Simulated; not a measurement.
Input and command of a plane-wave DFT calculation:

```yaml
crystal:
  lattice:
    - [2.0059055873, 1.1581101308, 6.5502503521]
    - [-2.0059055873, 1.1581101308, 6.5502503521]
    - [0.0, -2.3162202616, 6.5502503521]
  atoms:
    - { symbol: Al, position: [0.9997014526, 0.9997014526, 0.9997014526] }
    - { symbol: Ga, position: [0.4934259377, 0.4934259377, 0.4934259377] }
    - { symbol: As, position: [0.1248616695, 0.1248616695, 0.1248616695] }
    - { symbol: As, position: [0.6252284845, 0.6252284845, 0.6252284845] }
basis:
  ecutwfc: 500
kpoints:
  mp_grid: { grid: [12, 12, 12] }
hamiltonian:
  xc: r2scan
scf:
  occupations: { method: gaussian, width: 0.05 }
output:
  forces: true
  stress: true
  eigenvalues: true
```

```bash
dft run input.yaml --threads 1 --pin off --max-ram 2560MiB --backend cpu --events-out ev --progress --plain --runs-dir out
```

Processor: Intel(R) Xeon(R) Processor @ 2.70GHz, 1 thread, on a host shared with other jobs.

Q: Estimate time, memory and problem size.

A: About 73 s on 1 thread of Intel(R) Xeon(R) Processor @ 2.70GHz, with other jobs on the host, peak memory 0.86 GiB. It solves 28 bands at 189 k points (the mesh reduced by symmetry) with about 2345 plane waves, in 8 SCF iterations.
